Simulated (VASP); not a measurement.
# ZrO2 (Fm-3m) in VASP: band structure with PBE

Aim: the band structure of ZrO2 with PBE.

Program: VASP 6.6.1. These are calculated values, not measurements. Logs are shortened: lines on timing, memory, paths and dates and some standing lists are left out, and cuts for length are marked.

## (1) The crystal as given

Symmetry: Fm-3m, No. 225, cubic system. Conventional cell: a = 5.116 Å, b = 5.116 Å, c = 5.116 Å, α = 90.00°, β = 90.00°, γ = 90.00°. Zr (site symmetry m-3m) has 8 O at 2.22 Å as nearest neighbours. O (site symmetry -43m) is surrounded by 4 Zr at 2.22 Å.

Measurements of this composition are mostly on another form, of space group No. 14.

## (2) Band structure, PBE

The input, INCAR:

```
PREC = Accurate ; ENCUT = 520
EDIFF = 1E-7 ; ISMEAR = 0
SIGMA = 0.03 ; LREAL = False
LASPH = True ; NELM = 80
ALGO = Normal ; ISIF = 2
LWAVE = False ; LCHARG = False
LMAXMIX = 4 ; GGA = PE
NBANDS = 19 ; ICORELEVEL = 1
```

The input, KPOINTS:

```
regular mesh
0
Gamma
  10 10 10
```

The input, POSCAR:

```
ZrO2                                    
1.0
   -0.0000000000      2.5581912885      2.5581912885
    2.5581912885      0.0000000000      2.5581912885
    2.5581912885      2.5581912885      0.0000000000
  Zr              O             
     1     2
Direct
     0.0000000000000000    0.0000000000000000    0.0000000000000000
     0.2500000000000000    0.2500000000000000    0.2500000000000000
     0.7500000000000000    0.7500000000000000    0.7500000000000000
```

The input, KPOINTS_OPT:

```
explicit points
106
Reciprocal
 0.0000000000  0.0000000000  0.0000000000 1
 0.0555555556  0.0000000000  0.0555555556 1
 0.1111111111  0.0000000000  0.1111111111 1
 0.1666666667  0.0000000000  0.1666666667 1
 0.2222222222  0.0000000000  0.2222222222 1
 0.2777777778  0.0000000000  0.2777777778 1
 0.3333333333  0.0000000000  0.3333333333 1
 0.3888888889  0.0000000000  0.3888888889 1
 0.4444444444  0.0000000000  0.4444444444 1
 0.5000000000  0.0000000000  0.5000000000 1
 0.5000000000  0.0000000000  0.5000000000 1
 0.5000000000  0.0277777778  0.5277777778 1
 0.5000000000  0.0555555556  0.5555555556 1
 0.5000000000  0.0833333333  0.5833333333 1
 0.5000000000  0.1111111111  0.6111111111 1
 0.5000000000  0.1388888889  0.6388888889 1
 0.5000000000  0.1666666667  0.6666666667 1
 0.5000000000  0.1944444444  0.6944444444 1
 0.5000000000  0.2222222222  0.7222222222 1
 0.5000000000  0.2500000000  0.7500000000 1
 0.5000000000  0.2500000000  0.7500000000 1
 0.4861111111  0.2638888889  0.7500000000 1
 0.4722222222  0.2777777778  0.7500000000 1
 0.4583333333  0.2916666667  0.7500000000 1
 0.4444444444  0.3055555556  0.7500000000 1
 0.4305555556  0.3194444444  0.7500000000 1
 0.4166666667  0.3333333333  0.7500000000 1
 0.4027777778  0.3472222222  0.7500000000 1
 0.3888888889  0.3611111111  0.7500000000 1
 0.3750000000  0.3750000000  0.7500000000 1
 0.3750000000  0.3750000000  0.7500000000 1
 0.3333333333  0.3333333333  0.6666666667 1
 0.2916666667  0.2916666667  0.5833333333 1
 0.2500000000  0.2500000000  0.5000000000 1
 0.2083333333  0.2083333333  0.4166666667 1
 0.1666666667  0.1666666667  0.3333333333 1
 0.1250000000  0.1250000000  0.2500000000 1
 0.0833333333  0.0833333333  0.1666666667 1
 0.0416666667  0.0416666667  0.0833333333 1
 0.0000000000  0.0000000000  0.0000000000 1
 0.0000000000  0.0000000000  0.0000000000 1
 0.0555555556  0.0555555556  0.0555555556 1
 0.1111111111  0.1111111111  0.1111111111 1
 0.1666666667  0.1666666667  0.1666666667 1
 0.2222222222  0.2222222222  0.2222222222 1
 0.2777777778  0.2777777778  0.2777777778 1
 0.3333333333  0.3333333333  0.3333333333 1
 0.3888888889  0.3888888889  0.3888888889 1
 0.4444444444  0.4444444444  0.4444444444 1
 0.5000000000  0.5000000000  0.5000000000 1
 0.5000000000  0.5000000000  0.5000000000 1
 0.5138888889  0.4722222222  0.5138888889 1
 0.5277777778  0.4444444444  0.5277777778 1
 0.5416666667  0.4166666667  0.5416666667 1
 0.5555555556  0.3888888889  0.5555555556 1
 0.5694444444  0.3611111111  0.5694444444 1
 0.5833333333  0.3333333333  0.5833333333 1
 0.5972222222  0.3055555556  0.5972222222 1
 0.6111111111  0.2777777778  0.6111111111 1
 0.6250000000  0.2500000000  0.6250000000 1
 0.6250000000  0.2500000000  0.6250000000 1
 0.6111111111  0.2500000000  0.6388888889 1
 0.5972222222  0.2500000000  0.6527777778 1
 0.5833333333  0.2500000000  0.6666666667 1
 0.5694444444  0.2500000000  0.6805555556 1
 0.5555555556  0.2500000000  0.6944444444 1
 0.5416666667  0.2500000000  0.7083333333 1
 0.5277777778  0.2500000000  0.7222222222 1
 0.5138888889  0.2500000000  0.7361111111 1
 0.5000000000  0.2500000000  0.7500000000 1
 0.5000000000  0.2500000000  0.7500000000 1
 0.5000000000  0.2777777778  0.7222222222 1
 0.5000000000  0.3055555556  0.6944444444 1
 0.5000000000  0.3333333333  0.6666666667 1
 0.5000000000  0.3611111111  0.6388888889 1
 0.5000000000  0.3888888889  0.6111111111 1
 0.5000000000  0.4166666667  0.5833333333 1
 0.5000000000  0.4444444444  0.5555555556 1
 0.5000000000  0.4722222222  0.5277777778 1
 0.5000000000  0.5000000000  0.5000000000 1
 0.5000000000  0.5000000000  0.5000000000 1
 0.4861111111  0.4861111111  0.5277777778 1
 0.4722222222  0.4722222222  0.5555555556 1
 0.4583333333  0.4583333333  0.5833333333 1
 0.4444444444  0.4444444444  0.6111111111 1
 0.4305555556  0.4305555556  0.6388888889 1
 0.4166666667  0.4166666667  0.6666666667 1
 0.4027777778  0.4027777778  0.6944444444 1
 0.3888888889  0.3888888889  0.7222222222 1
 0.3750000000  0.3750000000  0.7500000000 1
 0.6250000000  0.2500000000  0.6250000000 1
 0.6111111111  0.2222222222  0.6111111111 1
 0.5972222222  0.1944444444  0.5972222222 1
 0.5833333333  0.1666666667  0.5833333333 1
 0.5694444444  0.1388888889  0.5694444444 1
 0.5555555556  0.1111111111  0.5555555556 1
 0.5416666667  0.0833333333  0.5416666667 1
 0.5277777778  0.0555555556  0.5277777778 1
 0.5138888889  0.0277777778  0.5138888889 1
 0.5000000000  0.0000000000  0.5000000000 1
 0.0000000000  0.0000000000  0.0000000000 1
 0.3750000000  0.3750000000  0.7500000000 1
 0.5000000000  0.5000000000  0.5000000000 1
 0.6250000000  0.2500000000  0.6250000000 1
 0.5000000000  0.2500000000  0.7500000000 1
 0.5000000000  0.0000000000  0.5000000000 1
```

Potentials or basis: VASP PAW PBE potentials, release 64 (Zr_sv, O).

Run with:

```console
cat potpaw_PBE.64/Zr_sv/POTCAR potpaw_PBE.64/O/POTCAR > POTCAR
mpirun -np 1 vasp_std > vasp.out
```

OUTCAR:

```text
PREC = Accurate
   ENCUT = 520
   EDIFF = 1E-7
   ISMEAR = 0
   LREAL = False
   LASPH = True
   NELM = 80
   ISIF = 2
   GGA = PE

 ion  position               nearest neighbor table
   1  0.000  0.000  0.000-   3 2.22   3 2.22   3 2.22   2 2.22   3 2.22   2 2.22   2 2.22   2 2.22

   2  0.250  0.250  0.250-   1 2.22   1 2.22   1 2.22   1 2.22
   3  0.750  0.750  0.750-   1 2.22   1 2.22   1 2.22   1 2.22

  LATTYP: Found a face centered cubic cell.
 ALAT       =     5.1163825770

  Lattice vectors:

 A1 = (   0.0000000000,   2.5581912885,   2.5581912885)
 A2 = (   2.5581912885,   0.0000000000,   2.5581912885)
 A3 = (   2.5581912885,   2.5581912885,   0.0000000000)

Analysis of symmetry for initial positions (statically):
=====================================================================
 Subroutine PRICEL returns:
 Original cell was already a primitive cell.

 Routine SETGRP: Setting up the symmetry group for a
 face centered cubic supercell.

 Subroutine GETGRP returns: Found 48 space group operations
 (whereof 48 operations were pure point group operations)
 out of a pool of 48 trial point group operations.

The static configuration has the point symmetry O_h .

Analysis of symmetry for dynamics (positions and initial velocities):
=====================================================================
 Subroutine PRICEL returns:
 Original cell was already a primitive cell.

 Routine SETGRP: Setting up the symmetry group for a
 face centered cubic supercell.

 Subroutine GETGRP returns: Found 48 space group operations
 (whereof 48 operations were pure point group operations)
 out of a pool of 48 trial point group operations.

The dynamic configuration has the point symmetry O_h .

 Subroutine INISYM returns: Found 48 space group operations
 (whereof 48 operations are pure point group operations),
 and found     1 'primitive' translations

----------------------------------------------------------------------------------------

                                     Primitive cell

  volume of cell :      33.4834

  direct lattice vectors                    reciprocal lattice vectors
     0.000000000  2.558191289  2.558191289    -0.195450591  0.195450591  0.195450591
     2.558191289  0.000000000  2.558191289     0.195450591 -0.195450591  0.195450591
     2.558191289  2.558191289  0.000000000     0.195450591  0.195450591 -0.195450591

  length of vectors
     3.617828815  3.617828815  3.617828815     0.338530355  0.338530355  0.338530355

  position of ions in fractional coordinates (direct lattice)
     0.000000000  0.000000000  0.000000000
     0.250000000  0.250000000  0.250000000
     0.750000000  0.750000000  0.750000000

  ion indices of the primitive-cell ions
   primitive index   ion index
                 1           1
                 2           2
                 3           3

----------------------------------------------------------------------------------------

 KPOINTS: regular mesh

Automatic generation of k-mesh.
 Grid dimensions read from file:
 generate k-points for:   10   10   10

 Generating k-lattice:

  Cartesian coordinates                     Fractional coordinates (reciprocal lattice)
    -0.019545059  0.019545059  0.019545059     0.100000000  0.000000000  0.000000000
     0.019545059 -0.019545059  0.019545059     0.000000000  0.100000000  0.000000000
     0.019545059  0.019545059 -0.019545059     0.000000000  0.000000000  0.100000000

  Length of vectors
     0.033853035  0.033853035  0.033853035

  Shift w.r.t. Gamma in fractional coordinates (k-lattice)
     0.000000000  0.000000000  0.000000000

 Subroutine IBZKPT returns following result:
 ===========================================

 Found     47 irreducible k-points:

 Following reciprocal coordinates:
            Coordinates               Weight
  0.000000  0.000000  0.000000      1.000000
  0.100000  0.000000  0.000000      8.000000
  0.200000  0.000000  0.000000      8.000000
  0.300000  0.000000  0.000000      8.000000
  0.400000  0.000000  0.000000      8.000000
  0.500000  0.000000  0.000000      4.000000
[... 16 lines left out ...]
  0.300000  0.300000  0.000000      6.000000
  0.400000  0.300000  0.000000     24.000000
 [... further k-points ...]
   k-points           NKPTS =     47   k-points in BZ     NKDIM =     47   number of bands    NBANDS=     19
   number of dos      NEDOS =    301   number of ions     NIONS =      3
   total plane-waves  NPLWV =  21952
   dimension x,y,z NGX =    28 NGY =   28 NGZ =   28
   dimension x,y,z NGXF=    56 NGYF=   56 NGZF=   56
   ions per type =               1   2
   NGX,Y,Z   is equivalent  to a cutoff of  12.87, 12.87, 12.87 a.u.
   NGXF,Y,Z  is equivalent  to a cutoff of  25.73, 25.73, 25.73 a.u.
 SYSTEM =  unknown system
   PREC   = accura    normal or accurate (medium, high low for compatibility)
   ISTART =      0    job   : 0-new  1-cont  2-samecut
   ICHARG =      2    charge: 1-file 2-atom 10-const
   ISPIN  =      1    spin polarized calculation?
   LNONCOLLINEAR =      F non collinear calculations
   LSORBIT =      F    spin-orbit coupling
   LASPH  =      T    aspherical Exc in radial PAW
   ENCUT  =  520.0 eV  38.22 Ry    6.18 a.u.   6.73  6.73  6.73*2*pi/ulx,y,z
   NELM   =     80;   NELMIN=  2; NELMDL= -5     # of ELM steps
   EDIFF  = 0.1E-06   stopping-criterion for ELM
   LREAL  =      F    real-space projection
   EDIFFG = 0.1E-05   stopping-criterion for IOM
   NSW    =      0    number of steps for IOM
   IBRION =     -1    ionic relax: 0-MD 1-quasi-New 2-CG
   NFREE  =      0    steps in history (QN), initial steepest desc. (CG)
   ISIF   =      2    stress and relaxation
   ISYM   =      2    0-nonsym 1-usesym 2-fastsym
   POTIM  = 0.5000    time-step for ionic-motion
   TEBEG  =    0.0;   TEEND  =   0.0 temperature during run
   PSTRESS=    0.0 pullay stress
   NELECT =      24.0000    total number of electrons
   NUPDOWN=      -1.0000    fix difference up-down
   EMIN   =  10.00;   EMAX   =-10.00  energy-range for DOS
   EFERMI =   0.00;   METHOD = LEGACY
   ISMEAR =     0;   SIGMA  =   0.03  broadening in eV -4-tet -1-fermi 0-gaus
   EFERMI_NEDOS =   21; number of points for ismear=-14 and -15
   IALGO  =     38    algorithm
   IMIX   =      4    mixing-type and parameters
     AMIX     =   0.40;   BMIX     =  1.00
     AMIX_MAG =   1.60;   BMIX_MAG =  1.00
  volume/ion in A,a.u.               =      11.16        75.32
  Fermi-wavevector in a.u.,A,eV,Ry     =   1.465105  2.768648 29.205370  2.146534
  Thomas-Fermi vector in A             =   2.581002
   LORBIT       =      0    0 simple, 1 ext, 2 COOP (PROOUT), +10 PAW based schemes
   GGA     = PE    functional components
   LHFCALC =     F    Hartree Fock is set to
   AEXX    =    0.0000 exact exchange contribution
   IVDW    =     0    specifies the selected vdW correction
   LEPSILON=     F    determine dielectric tensor
   LRPA    =     F    only Hartree local field effects (RPA)
 non-spin polarized calculation
 Gauss-broadening in eV      SIGMA  =   0.03
  energy-cutoff  :      520.00
  volume of cell :       33.48
 maximum number of plane-waves:       934
   NGX = 13   NGY = 13   NGZ = 13

 number of electron      23.9999992 magnetization

 Free energy of the ion-electron system (eV)
  ---------------------------------------------------
  ext. energy  EPLUGINS =         0.00000000
  ---------------------------------------------------
  free energy    TOTEN  =       -28.56815543 eV

  energy without entropy =      -28.56815543  energy(sigma->0) =      -28.56815543

 the core state eigenenergies are
   1-  1s -17808.8538  2s  -2456.2519  2p  -2188.7469  3s   -391.4445  3p   -304.3280
       3d   -161.4469
   2-  1s   -496.9447
   3-  1s   -496.9447

 E-fermi :   7.1746     XC(G=0): -11.6996

 val. band max:        7.0491339808   @ k =   0.5000   0.5000   0.0000
 cond. band min:      10.3589046322   @ k =   0.0000   0.0000   0.0000
 fundamental gap:      3.3097706514
 Fermi energy:         7.1745887023

 k-point     1 :       0.0000    0.0000    0.0000
  band No.  band energies     occupation
      1     -41.1127      2.00000
      2     -18.9306      2.00000
      3     -18.9306      2.00000
      4     -18.9306      2.00000
      5     -11.0734      2.00000
      6      -8.5722      2.00000
[... 275 lines left out ...]
     18      16.7276      0.00000
     19      20.3610      0.00000

 k-point    14 :      -0.2000    0.1000    0.0000

------------------------ aborting loop because EDIFF is reached ----------------------------------------

  FORCE on cell =-STRESS in cart. coord.  units (eV):
  Direction    XX          YY          ZZ          XY          YZ          ZX
  --------------------------------------------------------------------------------------
  -------------------------------------------------------------------------------------
  Total        0.0493119      0.0493119      0.0493119      0.0000000     -0.0000000      0.0000000
  in kB        2.3595725      2.3595725      2.3595725      0.0000000     -0.0000000      0.0000000
  external PRESSURE =       2.3595725 kB  Pullay stress =       0.0000000 kB

 VOLUME and BASIS-vectors are now :
 -----------------------------------------------------------------------------
  energy-cutoff  :      520.00
  volume of cell :       33.48
      direct lattice vectors                 reciprocal lattice vectors
     0.000000000  2.558191289  2.558191289    -0.195450591  0.195450591  0.195450591
     2.558191289  0.000000000  2.558191289     0.195450591 -0.195450591  0.195450591
     2.558191289  2.558191289  0.000000000     0.195450591  0.195450591 -0.195450591

 POSITION                                       TOTAL-FORCE (eV/Angst)
 -----------------------------------------------------------------------------------
      0.00000      0.00000      0.00000         0.000000     -0.000000      0.000000
      1.27910      1.27910      1.27910        -0.000000      0.000000     -0.000000
      3.83729      3.83729      3.83729         0.000000     -0.000000      0.000000
 -----------------------------------------------------------------------------------
    total drift:                                0.000000      0.000000      0.000000

  FREE ENERGIE OF THE ION-ELECTRON SYSTEM (eV)
  ---------------------------------------------------
  free  energy   TOTEN  =       -28.5681554346 eV

  energy  without entropy=      -28.5681554346  energy(sigma->0) =      -28.56815543
```

Run time: 46 s. Hardware: 1 thread of AMD EPYC 9R14 (Zen 4), shared host; peak memory 0.16 GiB.

What came out:

```
Free energy             : -28.5682 eV
Pressure                : 0.2 GPa
Band gap on the k mesh  : 3.31 eV, indirect (least direct gap 3.74 eV)
Band gap along the path : 3.31 eV, indirect (least direct gap 3.74 eV)
```

Levels at the corners of the path, in eV from the valence-band top:
```tsv
point	band 8	band 9	band 10	band 11	band 12	band 13	band 14	band 15	band 16	band 17
Γ	-5.14	-5.14	-0.53	-0.53	-0.53	3.31	3.31	6.46	9.18	9.18
X	-3.12	-3.12	-1.49	-1.49	0.00	3.74	4.65	5.69	7.14	7.14
X	-3.12	-3.12	-1.49	-1.49	0.00	3.74	4.65	5.69	7.14	7.14
W	-4.60	-2.35	-2.35	-1.36	-0.20	4.37	4.50	6.15	6.15	7.28
W	-4.60	-2.35	-2.35	-1.36	-0.20	4.37	4.50	6.15	6.15	7.28
K	-3.57	-3.04	-2.17	-1.20	-0.33	3.96	4.66	6.03	6.57	7.41
K	-3.57	-3.04	-2.17	-1.20	-0.33	3.96	4.66	6.03	6.57	7.41
Γ	-5.14	-5.14	-0.53	-0.53	-0.53	3.31	3.31	6.46	9.18	9.18
Γ	-5.14	-5.14	-0.53	-0.53	-0.53	3.31	3.31	6.46	9.18	9.18
L	-4.14	-2.50	-2.46	-1.63	-1.63	3.93	3.93	5.94	8.30	8.30
L	-4.14	-2.50	-2.46	-1.63	-1.63	3.93	3.93	5.94	8.30	8.30
U	-3.57	-3.04	-2.17	-1.20	-0.33	3.96	4.66	6.03	6.57	7.41
U	-3.57	-3.04	-2.17	-1.20	-0.33	3.96	4.66	6.03	6.57	7.41
W	-4.60	-2.35	-2.35	-1.36	-0.20	4.37	4.50	6.15	6.15	7.28
W	-4.60	-2.35	-2.35	-1.36	-0.20	4.37	4.50	6.15	6.15	7.28
L	-4.14	-2.50	-2.46	-1.63	-1.63	3.93	3.93	5.94	8.30	8.30
L	-4.14	-2.50	-2.46	-1.63	-1.63	3.93	3.93	5.94	8.30	8.30
K	-3.57	-3.04	-2.17	-1.20	-0.33	3.96	4.66	6.03	6.57	7.41
U	-3.57	-3.04	-2.17	-1.20	-0.33	3.96	4.66	6.03	6.57	7.41
X	-3.12	-3.12	-1.49	-1.49	0.00	3.74	4.65	5.69	7.14	7.14
```

Core levels (eV, on the scale of the bands):
```tsv
atom	levels
1 Zr	1s -17808.9, 2s -2456.3, 2p -2188.7, 3s -391.4, 3p -304.3, 3d -161.4
2 O	1s -496.9
3 O	1s -496.9
```
